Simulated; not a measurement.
# FeO (I4/mmm): further runs, part 2 of 2

Earlier steps stand in the parts before.

## 3. Single point, r2SCAN, collinear spin, ferromagnetic start, 10.27 Å³/atom (volume scaled by 0.96)

input.yaml

```yaml
crystal:
  lattice:
    - [-1.5804507126, 1.5804507126, 2.055234849]
    - [1.5804507126, -1.5804507126, 2.055234849]
    - [1.5804507126, 1.5804507126, -2.055234849]
  atoms:
    - { symbol: Fe, position: [0.0, 0.0, 0.0], spin: 3.0 }
    - { symbol: O, position: [0.5, 0.5, 0.0] }
kpoints:
  mp_grid: { grid: [12, 12, 12] }
scf:
  occupations: { method: fermi_dirac, width: 0.05 }
hamiltonian:
  xc: r2scan
  pseudopotentials: { kind: all_electron, lapw: { basis_error: 0.001 } }
magnetization:
  spin_polarized: true
output:
  forces: true
  stress: true
  eigenvalues: true
```

Potentials or basis: all-electron LAPW, scalar-relativistic.

Launch:

```bash
> dft run input.yaml --threads 2 --pin off --max-ram 6144MiB --backend cpu --events-out ev --progress --plain --runs-dir out
```

Run time: 8 min. Hardware: 2 threads of Arm Neoverse V2, shared host; peak memory 2.3 GiB.

The run converged. Its results:

```
Free energy            : -36689.8810 eV
Pressure               : -6.0 GPa
Band gap on the k mesh : none (metal or under the smearing width)
Net moment             : 4.00 μB per cell
Absolute moment        : 4.02 μB per cell
Site moments           : Fe +3.64; O +0.28 μB
```

Caveat: a cell with one magnetic atom can't hold antiferromagnetic order, which such compounds often take; semilocal functionals often make such compounds metallic where correlation or magnetic order opens a gap, which also shifts bond lengths.

## 4. Single point, r2SCAN, collinear spin, ferromagnetic start, 10.48 Å³/atom (volume scaled by 0.98)

input.yaml: that of step 3 with these lines changed.

```diff
@@ -2,5 +2,5 @@
   lattice:
-    - [-1.5804507126, 1.5804507126, 2.055234849]
-    - [1.5804507126, -1.5804507126, 2.055234849]
-    - [1.5804507126, 1.5804507126, -2.055234849]
+    - [-1.5913507171, 1.5913507171, 2.0694093304]
+    - [1.5913507171, -1.5913507171, 2.0694093304]
+    - [1.5913507171, 1.5913507171, -2.0694093304]
   atoms:
```

Launch:

```bash
> dft run input.yaml --threads 2 --pin off --max-ram 6144MiB --backend cpu --events-out ev --progress --plain --runs-dir out
```

Run time: 7.7 min. Hardware: 2 threads of Arm Neoverse V2, shared host; peak memory 2.3 GiB.

The run converged. Its results:

- Free energy: -36689.8609 eV
- Pressure: -9.0 GPa
- Band gap on the k mesh: none (metal or under the smearing width)
- Net moment: 4.00 μB per cell
- Absolute moment: 4.02 μB per cell
- Site moments: Fe +3.65; O +0.28 μB

Caveat: a cell with one magnetic atom can't hold antiferromagnetic order, which such compounds often take; semilocal functionals often make such compounds metallic where correlation or magnetic order opens a gap, which also shifts bond lengths.

## 5. Single point, r2SCAN, collinear spin, ferromagnetic start, 10.70 Å³/atom

input.yaml: that of step 4 with these lines changed.

```diff
@@ -2,5 +2,5 @@
   lattice:
-    - [-1.5913507171, 1.5913507171, 2.0694093304]
-    - [1.5913507171, -1.5913507171, 2.0694093304]
-    - [1.5913507171, 1.5913507171, -2.0694093304]
+    - [-1.602103413, 1.602103413, 2.08339225]
+    - [1.602103413, -1.602103413, 2.08339225]
+    - [1.602103413, 1.602103413, -2.08339225]
   atoms:
```

Launch:

```bash
> dft run input.yaml --threads 2 --pin off --max-ram 6144MiB --backend cpu --events-out ev --progress --plain --runs-dir out
```

It took 6.8 min on 2 threads of Arm Neoverse V2, shared host; peak memory 2.2 GiB.

Results (log left out):

```
Free energy            : -36689.8331 eV
Pressure               : -11.8 GPa
Band gap on the k mesh : none (metal or under the smearing width)
Net moment             : 4.00 μB per cell
Absolute moment        : 4.02 μB per cell
Site moments           : Fe +3.65; O +0.27 μB
```

Caveat: a cell with one magnetic atom can't hold antiferromagnetic order, which such compounds often take; semilocal functionals often make such compounds metallic where correlation or magnetic order opens a gap, which also shifts bond lengths.

## 6. Single point, r2SCAN, collinear spin, ferromagnetic start, 10.91 Å³/atom (volume scaled by 1.02)

input.yaml: that of step 5 with these lines changed.

```diff
@@ -2,5 +2,5 @@
   lattice:
-    - [-1.602103413, 1.602103413, 2.08339225]
-    - [1.602103413, -1.602103413, 2.08339225]
-    - [1.602103413, 1.602103413, -2.08339225]
+    - [-1.6127136786, 1.6127136786, 2.0971899518]
+    - [1.6127136786, -1.6127136786, 2.0971899518]
+    - [1.6127136786, 1.6127136786, -2.0971899518]
   atoms:
```

Potentials or basis: all-electron LAPW, scalar-relativistic.

Launch:

```bash
> dft run input.yaml --threads 2 --pin off --max-ram 6144MiB --backend cpu --events-out ev --progress --plain --runs-dir out
```

Run time: 6.8 min. Hardware: 2 threads of Arm Neoverse V2, shared host; peak memory 2.2 GiB.

The run converged. Its results:

| Property | Result |
| --- | --- |
| Free energy | -36689.7983 eV |
| Pressure | -14.2 GPa |
| Band gap on the k mesh | none (metal or under the smearing width) |
| Net moment | 4.00 μB per cell |
| Absolute moment | 4.02 μB per cell |
| Site moments | Fe +3.66; O +0.27 μB |

Caveat: a cell with one magnetic atom can't hold antiferromagnetic order, which such compounds often take; semilocal functionals often make such compounds metallic where correlation or magnetic order opens a gap, which also shifts bond lengths.

## 7. Single point, r2SCAN, collinear spin, ferromagnetic start, 11.12 Å³/atom (volume scaled by 1.04)

input.yaml: that of step 6 with these lines changed.

```diff
@@ -2,5 +2,5 @@
   lattice:
-    - [-1.6127136786, 1.6127136786, 2.0971899518]
-    - [1.6127136786, -1.6127136786, 2.0971899518]
-    - [1.6127136786, 1.6127136786, -2.0971899518]
+    - [-1.6231861388, 1.6231861388, 2.1108084499]
+    - [1.6231861388, -1.6231861388, 2.1108084499]
+    - [1.6231861388, 1.6231861388, -2.1108084499]
   atoms:
```

Launch:

```bash
> dft run input.yaml --threads 2 --pin off --max-ram 6144MiB --backend cpu --events-out ev --progress --plain --runs-dir out
```

Run time: 5.2 min. Hardware: 2 threads of Arm Neoverse V2, shared host; peak memory 2.3 GiB.

The run converged. Its results:

```yaml
Free_energy: -36689.7575 eV
Pressure: -16.3 GPa
Band_gap_on_the_k_mesh: none (metal or under the smearing width)
Net_moment: 4.00 μB per cell
Absolute_moment: 4.02 μB per cell
Site_moments: Fe +3.66; O +0.26 μB
```

Caveat: a cell with one magnetic atom can't hold antiferromagnetic order, which such compounds often take; semilocal functionals often make such compounds metallic where correlation or magnetic order opens a gap, which also shifts bond lengths.

## 8. Single point, r2SCAN, collinear spin, ferromagnetic start, 11.34 Å³/atom (volume scaled by 1.06)

input.yaml: that of step 7 with these lines changed.

```diff
@@ -2,5 +2,5 @@
   lattice:
-    - [-1.6231861388, 1.6231861388, 2.1108084499]
-    - [1.6231861388, -1.6231861388, 2.1108084499]
-    - [1.6231861388, 1.6231861388, -2.1108084499]
+    - [-1.6335251827, 1.6335251827, 2.1242534522]
+    - [1.6335251827, -1.6335251827, 2.1242534522]
+    - [1.6335251827, 1.6335251827, -2.1242534522]
   atoms:
```

Launch:

```bash
> dft run input.yaml --threads 2 --pin off --max-ram 6144MiB --backend cpu --events-out ev --progress --plain --runs-dir out
```

Wall time 5.3 min (2 threads of Arm Neoverse V2, shared host); peak memory 2.3 GiB.

Results (log left out):

```
Free energy            : -36689.7113 eV
Pressure               : -18.2 GPa
Band gap on the k mesh : none (metal or under the smearing width)
Net moment             : 4.00 μB per cell
Absolute moment        : 4.02 μB per cell
Site moments           : Fe +3.67; O +0.26 μB
```

Caveat: a cell with one magnetic atom can't hold antiferromagnetic order, which such compounds often take; semilocal functionals often make such compounds metallic where correlation or magnetic order opens a gap, which also shifts bond lengths.

## 9. Equation of state, r2SCAN, collinear spin, ferromagnetic start

Potentials or basis: all-electron LAPW, scalar-relativistic.

No new run: the results of the series are fitted here.

Results:

```yaml
Equilibrium_volume: "9.91 Å³/atom (rough: see the caveat)"
Bulk_modulus_at_fixed_shape_and_positions: 185 GPa (rough)
```

Energy against volume, from the lowest point:
```tsv
volume (Å³/atom)	energy (meV/atom)
10.053	0.00
10.267	5.70
10.481	15.76
10.695	29.69
10.909	47.06
11.123	67.47
11.337	90.56
```

Caveat: the minimum lies near or beyond the end of the volumes run; the cell was scaled at fixed shape and fractional positions, which overstates the stiffness of a crystal with free parameters, most of all of layers and chains.
